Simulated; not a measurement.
**YN under changes of volume**

One of the cells (18.567 Å³/atom); the others are scaled copies at fixed shape and fractional positions:

```xyz
2
Lattice="0.0000 2.6480 2.6480 2.6480 0.0000 2.6480 2.6480 2.6480 0.0000" Properties=species:S:1:pos:R:3 pbc="T T T"
Y     0.0000    0.0000    0.0000
N     1.3240    1.3240    1.3240
```

The cell comes from a database or a generator and needn't be the stable form of this composition.

```yaml
Program: an electronic-structure code
Functional: PBE
Potentials_or_basis: all-electron LAPW, scalar-relativistic
Cutoff: 295 eV (chosen from the basis error)
Basis_error_allowed: 0.0005 eV/atom
k_mesh: 9 × 9 × 9
Occupations: fermi-dirac, width 0.05 eV
Spin: no spin polarisation
```

```tsv
volume (Å³/atom)	energy over the lowest point (meV/atom)	pressure (GPa)	gap on the mesh (eV)
17.453	?	?	?
17.825	5.76	3.7	2.21
18.196	0.12	1.2	2.15
18.567	0.00	-1.1	2.10
18.939	4.90	-3.1	2.05
19.310	14.34	-5.0	2.00
19.681	27.91	-6.7	1.95
```

Problem. What does the run at 17.453 Å³/atom give?

Solution. Energy over the lowest point 17.51 meV/atom; pressure 6.5 GPa; gap on the mesh 2.26 eV.

Worked out: A Birch-Murnaghan fit of order 3 (a polynomial in V^(-2/3)) to the other rows has its minimum at 18.39 Å³/atom with B0 = V·E''(V) = 112 GPa and B' = 3.8. It gives 17.52 meV/atom at 17.453 Å³/atom, against the run's 17.51, and -dE/dV = 6.5 GPa, against 6.5. A straight line through the other rows of the gap, of slope -2.6 eV per unit of ln V, extrapolates to 2.26 eV, against the run's 2.26.

Energies are extrapolated to zero smearing.

Caveats: an odd mesh through Γ misses points on the zone boundary, where band edges often lie. Spin-orbit coupling on Y is left out.

Run times: 7 timed runs behind this (PBE single point; inputs of 2 atoms) needed 16 to 17 s of wall time each (median 16 s), on one thread of Arm Neoverse V1. Launch command: `dft run input.yaml --threads 1 --pin off --max-ram 3072MiB --backend cpu --events-out ev --progress --plain --runs-dir out`. The hosts were shared, so the times are rough. The program was a development build.
